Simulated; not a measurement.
# SnS(010) (Cmcm bulk, slab 9 Å thick): relaxation and tunnelling images

The task: relax SnS(010) (Cmcm bulk, slab 9 Å thick) and compute the vacuum tail of its states by energy, as an STM tip samples it.

The COD cell was measured well above room temperature, so it is larger than a cold one.

Computed with an electronic-structure code (DFT PBE, scalar-relativistic, plane waves, PAW, unless a step's input says otherwise).

**1. The system as given**

Symmetry: Pmma, No. 51, orthorhombic system. Conventional cell: a = 4.177 Å, b = 4.148 Å, c = 25.725 Å, α = 90.00°, β = 90.00°, γ = 90.00°. Sn (site symmetry mm2) has 5 S at 2.63 to 2.96 Å as nearest neighbours. Around S (site symmetry mm2) lie 5 Sn at 2.63 to 2.96 Å.

Coordinates:

```
CELL_PARAMETERS angstrom
4.14800 0.00000 0.00000
0.00000 4.17700 0.00000
0.00000 0.00000 25.72480
ATOMIC_POSITIONS crystal
Sn 0.50000 0.25000 0.33042
S 0.00000 0.75000 0.34425
S 0.50000 0.25000 0.43261
Sn 0.00000 0.75000 0.44645
Sn 0.00000 0.25000 0.55355
S 0.50000 0.75000 0.56739
S 0.00000 0.25000 0.65575
Sn 0.50000 0.75000 0.66958
```

Slab cut from the bulk at the bulk's listed lattice constants, lower half held.

**2. Relaxing the atoms**

Input file input.yaml:

```yaml
crystal:
  lattice:
    - [4.148, 0.0, 0.0]
    - [0.0, 4.177, 0.0]
    - [0.0, 0.0, 25.7248000238]
  atoms:
    - { symbol: Sn, position: [0.5, 0.25, 0.33042045] }
    - { symbol: S, position: [0.0, 0.75, 0.344254571] }
    - { symbol: S, position: [0.5, 0.25, 0.4326144383] }
    - { symbol: Sn, position: [0.0, 0.75, 0.4464485593] }
    - { symbol: Sn, position: [0.0, 0.25, 0.5535514407] }
    - { symbol: S, position: [0.5, 0.75, 0.5673855617] }
    - { symbol: S, position: [0.0, 0.25, 0.655745429] }
    - { symbol: Sn, position: [0.5, 0.75, 0.66957955] }
basis:
  ecutwfc: 420.0
  fft_grid_basis: typed
kpoints:
  mp_grid: { grid: [6, 6, 1] }
hamiltonian:
  xc: pbe
  pseudopotentials: { kind: paw }
scf:
  occupations: { method: gaussian, width: 0.05 }
output:
  forces: true
  eigenvalues: true
efield:
  axis: 3
  dipole_correction: true
  ramp_width: 0.04
relax:
  adjacent_minimum: "off"
  f_tol: 0.04
  max_steps: 40
  constraints: [{ sites: [0, 1, 2, 3] }]
```

The run is started by

```bash
dft run input.yaml --threads 1 --pin off --max-ram 2211MiB --backend cpu --events-out ev --progress --plain --runs-dir out
```

Output:

```text
Warning: RAYON_NUM_THREADS=1 ignored (pool sized by the plan → 1); use --threads N
Engine: dft, aarch64-unknown-linux-gnu
Pseudopotentials: kind: paw
Pseudopotential: Sn, paw, valence charge 14, recommended cutoff 420 eV (normal), Sn.paw
Pseudopotential: S, paw, valence charge 6, recommended cutoff 420 eV (normal), S.paw
Functional definition: PBE
  parameter kappa = 0.804
  parameter beta = 0.06672455060314922
  exchange = pbe_x(kappa = kappa, mu = beta*pi^2/3)
  correlation = pbe_c(beta = beta)
Crystal: 8 atoms, lattice volume = 445.713 Å³
Basis set: ecut = 420 eV, 8645 PW (Γ), exchange–correlation on 60×60×360 points (8 copies of the dense FFT grid, shifted against one another)
Bands: 48, of which v1, the nominal top of the filled ones, is band 40 counted from 1 (39 counted from 0)
Symmetry: 4 space group operations
k-points: 16 of 36
Non-local potential: Sn, projectors of the file, l = 0: 2, l = 1: 2, l = 2: 2, l = 3: 2
Non-local potential: S, projectors of the file, l = 0: 2, l = 1: 2, l = 2: 2
PAW form: soft (Blöchl's): semilocal exchange-correlation on the pseudo side does not see the compensation charge
PAW one-centre angular grid: Sn, 590 points (default); XC on 64 Gauss nodes
PAW one-centre angular grid: S, 110 points (default); XC on 64 Gauss nodes
Initial density: superposition of atomic densities (neutral atoms: chi_scale 0, normalization atom), corrected by the library's trained network
Initial wavefunctions: pseudopotential atomic-orbital guess
Functional: x = pbe(κ = 0.804, μ = 0.2195149727645171), c = pbe(β = 0.06672455060314922)
SCF iter   1: F=—  HF=-27708.399954 eV  |F-HF|=—  |Δ(HF+E_count)|=         —  Δρ=1.03e-3  dr2=8.60e-3  ethr=1.77e-3  p=0.000 e·Å  D=6.59e-17 V/Å  ΔV_dip=-0.00 eV  dr2_dipole=4.19e-9  V_vac-E_F(+/−)=4.00/4.00 eV  ⟨swp⟩=8.0  Hψ=3237  notcnv=0  defer=1
efield: sawtooth ramp at fractional position 0.9800 (placed from the atoms, in the widest stretch of the axis that holds none; the zero of the levels goes with the place), width 0.0400; the density the first Hamiltonian is built on has a dipole p = 0.000 e·Å; the dipole correction subtracts the counter field D = 6.59e-17 V/Å, which shifts the + side's vacuum level by -0.00 eV against the − side's; the planar-averaged density in the ramp window peaks in size at 2.0e-6 e/Å³
preconditioner: auto → Resta (q_TF=auto, 2.049 Å⁻¹)  ε∞=2.0  [insulator: Δε(μ)=1.154 eV  Ē_g=15.955 eV  σ=0.050 eV  W_gap=1.00  n_scr=60 (ndim 8)  ℏωp=15.7 eV  f_vac=0.520  D(μ)=0.00/eV (n_scr^D=0)  ε∞_Penn≈2.0  vacuum switching on, ρ_ref=1.8e-2 e/Å³]
SCF iter   2: F=—  HF=-27708.399924 eV  |F-HF|=—  |Δ(HF+E_count)|=   3.05e-5  Δρ=4.94e-4  dr2=3.44e-3  ethr=1.08e-5  p=0.000 e·Å  D=1.47e-5 V/Å  ΔV_dip=-0.00 eV  dr2_dipole=3.02e-8  V_vac-E_F(+/−)=3.99/3.99 eV  ⟨swp⟩=2.1  Hψ=1558  notcnv=0  defer=9
SCF iter   3: F=—  HF=-27708.400097 eV  |F-HF|=—  |Δ(HF+E_count)|=   1.73e-4  Δρ=3.51e-4  dr2=2.09e-3  ethr=4.30e-6  p=-0.000 e·Å  D=-2.03e-5 V/Å  ΔV_dip=0.00 eV  dr2_dipole=5.52e-8  V_vac-E_F(+/−)=3.90/3.90 eV  ⟨swp⟩=2.0  Hψ=891  notcnv=0  defer=9
SCF iter   4: F=—  HF=-27708.400128 eV  |F-HF|=—  |Δ(HF+E_count)|=   3.11e-5  Δρ=1.57e-4  dr2=2.73e-4  ethr=2.61e-6  p=0.000 e·Å  D=1.53e-5 V/Å  ΔV_dip=-0.00 eV  dr2_dipole=5.09e-8  V_vac-E_F(+/−)=3.90/3.90 eV  ⟨swp⟩=2.0  Hψ=883  notcnv=0  defer=9
iter 5 did not close the SCF: its close was put off for the readings that it lacked (scf_convergence_deferred on its scf_iter line)
SCF iter   5: F=-27708.400202 eV  HF=-27708.400195 eV  |F-HF|=7.31e-6  |Δ(HF+E_count)|=   6.64e-5  Δρ=6.45e-5  dr2=1.83e-5  ethr=3.41e-7  p=-0.000 e·Å  D=-2.49e-5 V/Å  ΔV_dip=0.00 eV  dr2_dipole=1.09e-7  V_vac-E_F(+/−)=3.88/3.88 eV  ⟨swp⟩=2.0  Hψ=909  notcnv=0  defer=9
SCF iter   6: F=-27708.400203 eV  HF=-27708.400206 eV  |F-HF|=3.43e-6  |Δ(HF+E_count)|=   1.17e-5  Δρ=2.13e-5  dr2=4.70e-6  ethr=2.28e-8  p=0.000 e·Å  D=9.62e-5 V/Å  ΔV_dip=-0.00 eV  dr2_dipole=1.59e-6  V_vac-E_F(+/−)=3.88/3.88 eV  ⟨swp⟩=9.9  Hψ=3295  notcnv=0
SCF 1 converged in 6 iterations: F = -27708.400203 eV  dr2 = 4.70e-6
relax step   1: F+E_penalty+E_count = -27708.40020281 eV  Δ(F+E_penalty+E_count) = +0.000e0 eV  max|allowed force component| = 4.609e-1 eV/Å  Δτ_max = 0.0000 Å  (6 SCF iters, dr2 threshold 4.00e-5 eV, accepted)
[... 13 lines left out ...]
relax step   2: F+E_penalty+E_count = -27708.43346335 eV  Δ(F+E_penalty+E_count) = -3.326e-2 eV  max|allowed force component| = 2.170e-1 eV/Å  Δτ_max = 0.1946 Å  (7 SCF iters, dr2 threshold 1.33e-5 eV, accepted)
[... 15 lines left out ...]
relax step   3: F+E_penalty+E_count = -27708.44674363 eV  Δ(F+E_penalty+E_count) = -1.328e-2 eV  max|allowed force component| = 5.133e-2 eV/Å  Δτ_max = 0.1937 Å  (10 SCF iters, dr2 threshold 2.94e-6 eV, accepted)
[... 10 lines left out ...]
relax step   4: F+E_penalty+E_count = -27708.44708375 eV  Δ(F+E_penalty+E_count) = -3.401e-4 eV  max|allowed force component| = 1.300e-2 eV/Å  Δτ_max = 0.0180 Å  (7 SCF iters, accepted)
SCF converged after 7 iterations
Free energy (F): -27708.447084 eV
Harris-Foulkes:  -27708.447084 eV  (|F-HF|=1.15e-8)
Internal energy: -27708.447084 eV  (E = F + TS)
E sigma→0 (E₀):  -27708.447084 eV
Fermi energy:    1.547840 eV
Dipole field:    D = -0.001168 V/Å  (p = -0.002878 e·Å, saw-weighted, corrected)
Work function:   Φ+ = 3.9051 eV   Φ− = 3.8750 eV
Levels:          The Fermi level and band energies are counted from a zero that moves with the ramp; work functions are not
--- Per-component energies (eV) ---
  E_band       = -967.283812
  E_kinetic    = 1161.408868
  E_local      = -48919.080226  (includes V_loc(G=0)·N_el)
  E_nonlocal   = -17.348309
  E_hartree    = 24479.626954
  E_xc         = -1918.690126
  E_vxc        = -732.016901  (∫ρ·V_xc dr)
  E_paw        = -18933.334912  (= ΣΔE_a)
  E_vpaw       = -1419.507215  (= ΣTr[D̂ρ^β])
  E_aug_tail   = 0.000005  (compensation charges beyond the density's cutoff)
  E_efield     = 0.000002  (sawtooth field / dipole correction)
  E_vefield    = 0.008529  (∫n·V_field dr)
  E_ewald      = 16438.970661
  E_smearing   = -0.000000  (= −TS)
  E_closure    = 0.000000  (closes the sum)
  Σ components = -27708.447084   (vs F -27708.447084, Δ=0.00e0)
--- Forces (eV/Å), atoms counted from 1 ---
  atom   1  Sn     0.00000000     0.00000000     0.42235272
  atom   2  S      0.00000000     0.00000000     0.07746868
  atom   3  S      0.00000000     0.00000000    -0.14329460
  atom   4  Sn     0.00000000     0.00000000    -0.35408972
  atom   5  Sn     0.00000000     0.00000000     0.00144998
  atom   6  S      0.00000000     0.00000000    -0.01300297
  atom   7  S      0.00000000     0.00000000    -0.00198785
  atom   8  Sn     0.00000000     0.00000000     0.01124309
  max |Σ_I F_I| component: 1.39e-4 eV/Å
--- Band table (eV; the first three rows and the last of 16) ---
  k-point 0: bands = ["-20.2255", "-20.2057", "-20.1841", "-20.1786", "-20.1643", "-20.1576", "-20.1532", "-20.1531", "-20.1453", "-20.1347", "-20.1296", "-20.1244", "-20.1115", "-20.1114", "-20.1052", "-20.0876", "-20.0844", "-20.0828", "-20.0739", "-20.0722", "-12.3133", "-12.0680", "-10.9218", "-10.6822", "-5.6623", "-5.1220", "-3.6889", "-3.5439", "-3.1136", "-2.3054", "-2.2436", "-2.0501", "-1.9873", "-1.9580", "-0.9835", "-0.9357", "-0.7182", "-0.6727", "0.5255", "0.7312", "2.1637", "3.5814", "4.7575", "4.9361", "5.0174", "5.1234", "5.2904", "5.6543"]
[... 3 lines left out ...]
--- Relaxed structure (4 steps of the walk, 4 accepted, 0 SCFs on fresh bases) ---
  F+E_penalty+E_count = -27708.44708375 eV   max|allowed force component| = 1.300e-2 eV/Å
  atoms:
    - { symbol: Sn, position: [0.5, 0.25, 0.3304204499999999] }
    - { symbol: S, position: [0.0, 0.75, 0.34425457099999995] }
    - { symbol: S, position: [0.5, 0.25, 0.43261443829999996] }
    - { symbol: Sn, position: [0.0, 0.75, 0.44644855929999994] }
    - { symbol: Sn, position: [0.0, 0.25, 0.5639333151672645] }
    - { symbol: S, position: [0.5, 0.75, 0.5730606070526926] }
    - { symbol: S, position: [0.0, 0.25, 0.6645575858448202] }
    - { symbol: Sn, position: [0.5, 0.75, 0.6732482747419908] }
```

Wall time 2.3 min (1 thread of Arm Neoverse V2, shared host); peak memory 0.64 GiB.

Relaxation path:

```
step  energy from step 1 (eV/cell)  largest force component (eV/Å)
   1                        0.0000                          0.4609
   2                       -0.0333                          0.2170
   3                       -0.0465                          0.0513
   4                       -0.0469                          0.0130
```

Step 1 is the start.

A dipole layer in the vacuum cancels the field that periodic copies would set up if the slab's two faces differ.

Atoms 1, 2, 3, 4, counted from 1, stay fixed.

From the log: gap on the mesh 1.23 eV.

(Continued in part 2 of 2.)
